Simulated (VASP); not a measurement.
# LaScO3 (Pnma) in VASP: notebook, part 2 of 2

VASP 6.6.1.

### Step 3. Electric field gradients, PBE

This run uses another cell than the first one, of 13.54 Å³/atom, 1.017 times its volume.

File INCAR:

```
PREC = Accurate ; ENCUT = 520
EDIFF = 1E-8 ; ISMEAR = 0
SIGMA = 0.01 ; LREAL = F
LASPH = T ; NELM = 200
ALGO = Normal ; ISIF = 2
LWAVE = F ; LCHARG = F
GGA = PE ; LEFG = T
NBANDS = 96 ; GGA_COMPAT = F
LMAXMIX = 6
```

File KPOINTS:

```
regular mesh
0
Gamma
  4 3 4
```

File POSCAR:

```
LaScO3
1.0
    5.8354835579      0.0000000000      0.0000000000
    0.0000000000      8.1436553843      0.0000000000
    0.0000000000      0.0000000000      5.6977815677
La Sc O
4 4 12
Direct
    0.4542344747      0.2500000000      0.4881673905
    0.5457655253      0.7500000000      0.5118326095
    0.0457655253      0.7500000000      0.9881673905
    0.9542344747      0.2500000000      0.0118326095
    0.0000000000      0.5000000000      0.5000000000
    0.0000000000      0.0000000000      0.5000000000
    0.5000000000      0.5000000000      0.0000000000
    0.5000000000      0.0000000000      0.0000000000
    0.0350702423      0.2500000000      0.6011484508
    0.9649297577      0.7500000000      0.3988515492
    0.4649297577      0.7500000000      0.1011484508
    0.5350702423      0.2500000000      0.8988515492
    0.2033008525      0.4461683498      0.2034833499
    0.7966991475      0.9461683498      0.7965166501
    0.2966991475      0.5538316502      0.7034833499
    0.7033008525      0.0538316502      0.2965166501
    0.7966991475      0.5538316502      0.7965166501
    0.2033008525      0.0538316502      0.2034833499
    0.7033008525      0.4461683498      0.2965166501
    0.2966991475      0.9461683498      0.7034833499
```

Potentials or basis: VASP PAW PBE potentials, release 64 (La, Sc_sv, O).

Launch:

```console
cat potpaw_PBE.64/La/POTCAR potpaw_PBE.64/Sc_sv/POTCAR potpaw_PBE.64/O/POTCAR > POTCAR
mpirun -np 1 vasp_std > vasp.out
```

OUTCAR:

```text
PREC = Accurate
   ENCUT = 520
   EDIFF = 1E-8
   ISMEAR = 0
   LREAL = F
   LASPH = T
   NELM = 200
   ISIF = 2
   GGA = PE

 ion  position               nearest neighbor table
   1  0.454  0.250  0.488-  12 2.39  16 2.42  19 2.42   9 2.53  18 2.71  13 2.71   5 3.34   6 3.34
                             7 3.46   8 3.46
   2  0.546  0.750  0.512-  11 2.39  15 2.42  20 2.42  10 2.53  17 2.71  14 2.71   5 3.34   6 3.34
                             7 3.46   8 3.46
   3  0.046  0.750  0.988-  10 2.39  14 2.42  17 2.42  11 2.53  15 2.71  20 2.71   7 3.34   8 3.34
                             5 3.46   6 3.46
   4  0.954  0.250  0.012-   9 2.39  13 2.42  18 2.42  12 2.53  16 2.71  19 2.71   7 3.34   8 3.34
                             5 3.46   6 3.46
   5  0.000  0.500  0.500-  13 2.11  17 2.11   9 2.13  10 2.13  15 2.13  19 2.13   1 3.34   2 3.34
                             3 3.46   4 3.46
   6  0.000  0.000  0.500-  14 2.11  18 2.11   9 2.13  10 2.13  16 2.13  20 2.13   1 3.34   2 3.34
                             3 3.46   4 3.46
   7  0.500  0.500  0.000-  15 2.11  19 2.11  11 2.13  12 2.13  17 2.13  13 2.13   3 3.34   4 3.34
                             1 3.46   2 3.46
   8  0.500  0.000  0.000-  16 2.11  20 2.11  11 2.13  12 2.13  18 2.13  14 2.13   3 3.34   4 3.34
                             1 3.46   2 3.46
   9  0.035  0.250  0.601-   5 2.13   6 2.13   4 2.39   1 2.53
  10  0.965  0.750  0.399-   5 2.13   6 2.13   3 2.39   2 2.53
  11  0.465  0.750  0.101-   7 2.13   8 2.13   2 2.39   3 2.53
  12  0.535  0.250  0.899-   7 2.13   8 2.13   1 2.39   4 2.53
  13  0.203  0.446  0.203-   5 2.11   7 2.13   4 2.42   1 2.71
  14  0.797  0.946  0.797-   6 2.11   8 2.13   3 2.42   2 2.71
  15  0.297  0.554  0.703-   7 2.11   5 2.13   2 2.42   3 2.71
  16  0.703  0.054  0.297-   8 2.11   6 2.13   1 2.42   4 2.71
  17  0.797  0.554  0.797-   5 2.11   7 2.13   3 2.42   2 2.71
  18  0.203  0.054  0.203-   6 2.11   8 2.13   4 2.42   1 2.71
  19  0.703  0.446  0.297-   7 2.11   5 2.13   1 2.42   4 2.71
  20  0.297  0.946  0.703-   8 2.11   6 2.13   2 2.42   3 2.71

  LATTYP: Found a simple orthorhombic cell.
 ALAT       =     5.6977815677
 B/A-ratio  =     1.0241676499
 C/A-ratio  =     1.4292677400

  Lattice vectors:

 A1 = (   0.0000000000,   0.0000000000,   5.6977815677)
 A2 = (   5.8354835579,   0.0000000000,   0.0000000000)
 A3 = (   0.0000000000,   8.1436553843,   0.0000000000)

Analysis of symmetry for initial positions (statically):
=====================================================================
 Subroutine PRICEL returns:
 Original cell was already a primitive cell.

 Routine SETGRP: Setting up the symmetry group for a
 simple orthorhombic supercell.

 Subroutine GETGRP returns: Found  8 space group operations
 (whereof  2 operations were pure point group operations)
 out of a pool of  8 trial point group operations.

The static configuration has the point symmetry S_2 .
 The point group associated with its full space group is D_2h.

Analysis of symmetry for dynamics (positions and initial velocities):
=====================================================================
 Subroutine PRICEL returns:
 Original cell was already a primitive cell.

 Routine SETGRP: Setting up the symmetry group for a
 simple orthorhombic supercell.

 Subroutine GETGRP returns: Found  8 space group operations
 (whereof  2 operations were pure point group operations)
 out of a pool of  8 trial point group operations.

The dynamic configuration has the point symmetry S_2 .
 The point group associated with its full space group is D_2h.

 Subroutine INISYM returns: Found  8 space group operations
 (whereof  2 operations are pure point group operations),
 and found     1 'primitive' translations
[... 170 lines left out ...]

  energy without entropy =     -174.73192736  energy(sigma->0) =     -174.73192736

 E-fermi :   5.0987     XC(G=0): -10.9831

 val. band max:        4.9278723527   @ k =   0.0000   0.0000   0.0000
 cond. band min:       8.8447402747   @ k =   0.0000   0.0000   0.0000
 fundamental gap:      3.9168679220
 Fermi energy:         5.0987454388

 k-point     1 :       0.0000    0.0000    0.0000
  band No.  band energies     occupation
      1     -41.9996      2.00000
      2     -41.9972      2.00000
      3     -41.9949      2.00000
      4     -41.9925      2.00000
      5     -24.9711      2.00000
      6     -24.9439      2.00000
[... 1699 lines left out ...]
     91       9.9077      0.00000
     92       9.9080      0.00000
 [bands above 92 left out]

------------------------ aborting loop because EDIFF is reached ----------------------------------------

  FORCE on cell =-STRESS in cart. coord.  units (eV):
  Direction    XX          YY          ZZ          XY          YZ          ZX
  --------------------------------------------------------------------------------------
  -------------------------------------------------------------------------------------
  Total        0.5652520      0.5818779      0.5923637      0.0000000      0.0000000      0.0000000
  in kB        3.3446499      3.4430270      3.5050722      0.0000000      0.0000000      0.0000000
  external PRESSURE =       3.4309164 kB  Pullay stress =       0.0000000 kB

 VOLUME and BASIS-vectors are now :
 -----------------------------------------------------------------------------
  energy-cutoff  :      520.00
  volume of cell :      270.77
      direct lattice vectors                 reciprocal lattice vectors
     5.835483558  0.000000000  0.000000000     0.171365404  0.000000000  0.000000000
     0.000000000  8.143655384  0.000000000     0.000000000  0.122794980  0.000000000
     0.000000000  0.000000000  5.697781568     0.000000000  0.000000000  0.175506904

 POSITION                                       TOTAL-FORCE (eV/Angst)
 -----------------------------------------------------------------------------------
      2.65068      2.03591      2.78147         0.002133     -0.000000      0.000798
      3.18481      6.10774      2.91631        -0.002133     -0.000000     -0.000798
      0.26706      6.10774      5.63036        -0.002133     -0.000000      0.000798
      5.56842      2.03591      0.06742         0.002133     -0.000000     -0.000798
      0.00000      4.07183      2.84889         0.000000     -0.000000      0.000000
      0.00000      0.00000      2.84889         0.000000     -0.000000      0.000000
[... 12 lines left out ...]
      4.10410      3.63344      1.68949        -0.014494     -0.031518      0.022006
      1.73138      7.70527      4.00829         0.014494     -0.031518     -0.022006
 -----------------------------------------------------------------------------------
    total drift:                               -0.000000      0.000000      0.000000

  FREE ENERGIE OF THE ION-ELECTRON SYSTEM (eV)
  ---------------------------------------------------
  free  energy   TOTEN  =      -174.7319273638 eV

  energy  without entropy=     -174.7319273638  energy(sigma->0) =     -174.73192736

 Electric field gradients (V/A^2)
---------------------------------------------------------------------
 ion       V_xx      V_yy      V_zz      V_xy      V_xz      V_yz
---------------------------------------------------------------------
   1     -27.066    69.128   -42.062     0.000    88.992    -0.000
   2     -27.066    69.128   -42.062    -0.000    88.992    -0.000
   3     -27.066    69.128   -42.062    -0.000   -88.992    -0.000
   4     -27.066    69.128   -42.062    -0.000   -88.992     0.000
   5       2.370     1.806    -4.175     6.513     3.034    -3.893
   6       2.370     1.806    -4.175    -6.513     3.034     3.893
[... 12 lines left out ...]
  19      -1.547     2.253    -0.706    -8.613    -6.772    13.034
  20      -1.547     2.253    -0.706     8.613    -6.772   -13.034
---------------------------------------------------------------------

 Electric field gradients after diagonalization (V/A^2)
 (convention: |V_zz| > |V_xx| > |V_yy|)
----------------------------------------------------------------------
 ion       V_xx      V_yy      V_zz     asymmetry (V_yy - V_xx)/ V_zz
----------------------------------------------------------------------
   1      69.128    54.743  -123.871       0.116
   2      69.128    54.743  -123.871       0.116
   3      69.128    54.743  -123.871       0.116
   4      69.128    54.743  -123.871       0.116
   5       8.629     0.593    -9.222       0.871
   6       8.629     0.593    -9.222       0.871
[... 12 lines left out ...]
  19     -12.418    -7.142    19.560       0.270
  20     -12.418    -7.142    19.560       0.270
----------------------------------------------------------------------

           NMR quadrupolar parameters

 Cq : quadrupolar parameter    Cq=e*Q*V_zz/h
 eta: asymmetry parameters     (V_yy - V_xx)/ V_zz
 Q  : nuclear electric quadrupole moment in mb (millibarn)
----------------------------------------------------------------------
 ion       Cq(MHz)       eta       Q (mb)
----------------------------------------------------------------------
   1      -0.300       0.116       1.000
   2      -0.300       0.116       1.000
   3      -0.300       0.116       1.000
   4      -0.300       0.116       1.000
   5      -0.022       0.871       1.000
   6      -0.022       0.871       1.000
[... 12 lines left out ...]
  19       0.047       0.270       1.000
  20       0.047       0.270       1.000
----------------------------------------------------------------------
```

Run time: 32 min. Hardware: 1 thread of Intel Xeon Platinum 8259CL at 2.50GHz (Skylake/Cascade Lake), shared host; peak memory 0.58 GiB.

Results:

```yaml
Free_energy: -174.7319 eV
Pressure: 0.3 GPa
Largest_force: 0.041 eV/Å
Band_gap_on_the_k_mesh: 3.92 eV, direct
```

Forces on the atoms (eV/Å):
```
La   0.002  0.000  0.001
La  -0.002  0.000 -0.001
La  -0.002  0.000  0.001
La   0.002  0.000 -0.001
Sc   0.000  0.000  0.000
Sc   0.000  0.000  0.000
Sc   0.000  0.000  0.000
Sc   0.000  0.000  0.000
O    0.014  0.000  0.038
O   -0.014  0.000 -0.038
O   -0.014  0.000  0.038
O    0.014  0.000 -0.038
O   -0.014 -0.032 -0.022
O    0.014 -0.032  0.022
O    0.014  0.032 -0.022
O   -0.014  0.032  0.022
O    0.014  0.032  0.022
O   -0.014  0.032 -0.022
O   -0.014 -0.032  0.022
O    0.014 -0.032 -0.022
```

Levels at points of the mesh, in eV from the valence-band top:
```tsv
k point	band 77	band 78	band 79	band 80	band 81	band 82	band 83	band 84
(0.00, 0.00, 0.00)	-0.23	-0.15	-0.01	0.00	3.92	4.20	4.30	4.60
(0.50, 0.00, 0.00)	-0.41	-0.41	-0.09	-0.09	4.46	4.46	4.60	4.60
(0.00, 0.00, 0.50)	-0.29	-0.29	-0.11	-0.11	4.36	4.36	4.59	4.59
(0.50, 0.00, 0.50)	-0.30	-0.30	-0.24	-0.24	4.18	4.18	4.56	4.56
```

Electric field gradients, principal values (V/Å²):
```tsv
atom	least	middle	greatest (by size)
1 La	54.743	69.128	-123.871
2 La	54.743	69.128	-123.871
3 La	54.743	69.128	-123.871
4 La	54.743	69.128	-123.871
5 Sc	0.593	8.629	-9.222
6 Sc	0.593	8.629	-9.222
7 Sc	0.593	8.629	-9.222
8 Sc	0.593	8.629	-9.222
9 O	-2.359	-5.424	7.784
10 O	-2.359	-5.424	7.784
11 O	-2.359	-5.424	7.784
12 O	-2.359	-5.424	7.784
13 O	-7.142	-12.418	19.560
14 O	-7.142	-12.418	19.560
15 O	-7.142	-12.418	19.560
16 O	-7.142	-12.418	19.560
17 O	-7.142	-12.418	19.560
18 O	-7.142	-12.418	19.560
19 O	-7.142	-12.418	19.560
20 O	-7.142	-12.418	19.560
```

Caveat: without QUAD_EFG the Cq values of the log hold for a quadrupole moment of 1 mb, not for the nuclei; spin-orbit coupling is left out, which moves the levels of the heavy elements. A k mesh can miss the band edges.
